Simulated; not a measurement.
Write the native input for the program that does the following.

- Task: single point
- Functional: PBE
- Potentials or basis: all-electron LAPW, scalar-relativistic
- Cutoff: 302 eV (chosen from the basis error)
- Basis error allowed: 0.001 eV/atom
- k mesh: 8 × 8 × 5
- Occupations: fermi-dirac, width 0.05 eV
- Spin: no spin polarisation

SnPt:

```
Pt Sn
1.0
     4.10140    0.00000    0.00000
    -2.05070    3.55192    0.00000
     0.00000    0.00000    5.44050
Pt Sn
2 2
Direct
  0.99602 0.00503 0.50891
  0.00018 0.00034 0.99882
  0.64649 0.32268 0.76166
  0.33197 0.67504 0.25291
```

The cell isn't the ideal one: atoms moved at random, drawn with an rms of 0.05 Å.

The input as run:

input.yaml

```yaml
crystal:
  lattice:
    - [4.1014, 0.0, 0.0]
    - [-2.0507, 3.5519165911, 0.0]
    - [0.0, 0.0, 5.4405]
  atoms:
    - { symbol: Pt, position: [-0.003976, 0.005026, 0.508913] }
    - { symbol: Pt, position: [0.000177, 0.000344, -0.001176] }
    - { symbol: Sn, position: [0.646489, 0.322681, 0.761662] }
    - { symbol: Sn, position: [0.331971, 0.675044, 0.252907] }
kpoints:
  mp_grid: { grid: [8, 8, 5] }
scf:
  occupations: { method: fermi_dirac, width: 0.05 }
hamiltonian:
  xc: pbe
  pseudopotentials: { kind: all_electron, lapw: { basis_error: 0.001 } }
output:
  forces: true
  stress: true
  eigenvalues: true
  populations: true
```

Potentials or basis: all-electron LAPW, scalar-relativistic.

Run with:

```console
$ dft run input.yaml --threads 2 --pin off --max-ram 6144MiB --backend cpu --events-out ev --progress --plain --runs-dir out
```

It gave:

| Property | Result |
| --- | --- |
| Pressure | 8.1 GPa |
| Largest force | 0.997 eV/Å |
| Band gap on the k mesh | none (metal or under the smearing width) |

Wall time 6 min on 2 threads of Arm Neoverse V1 (shared host), peak memory 1.8 GiB.
